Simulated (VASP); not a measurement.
A run of VASP 6.6.1:

The input INCAR:

```
PREC = Accurate
ENCUT = 520
EDIFF = 1E-6
ISMEAR = 0
SIGMA = 0.1
LREAL = False
LASPH = True
NELM = 100
ALGO = Normal
ISIF = 2
LWAVE = False
LCHARG = False
GGA = PE
NBANDS = 29
```

KPOINTS

```
regular mesh
0
Gamma
  6 6 6
```

Contents of POSCAR:

```
PbF4
1.0
   -2.1235000000      2.1235000000      4.0150000000
    2.1235000000     -2.1235000000      4.0150000000
    2.1235000000      2.1235000000     -4.0150000000
Pb F
1 4
Direct
    0.0000000000      0.0000000000      0.0000000000
    0.2450000000      0.2450000000      0.0000000000
    0.7550000000      0.7550000000      0.0000000000
    0.5000000000      0.0000000000      0.5000000000
    0.0000000000      0.5000000000      0.5000000000
```

Potentials or basis: VASP PAW PBE potentials, release 64 (Pb_d, F).

Command:

```bash
$ cat potpaw_PBE.64/Pb_d/POTCAR potpaw_PBE.64/F/POTCAR > POTCAR
$ mpirun -np 1 vasp_std > vasp.out
```

Hardware: 1 thread of Intel(R) Xeon(R) Platinum 8559C (Emerald Rapids), on a shared host.

**Question.** How long does it take, and how much memory?

**Answer.** Run time: 36 s on 1 thread of Intel(R) Xeon(R) Platinum 8559C (Emerald Rapids) (shared host), peak memory 0.26 GiB. Counts: scf iterations 13, k points 30.
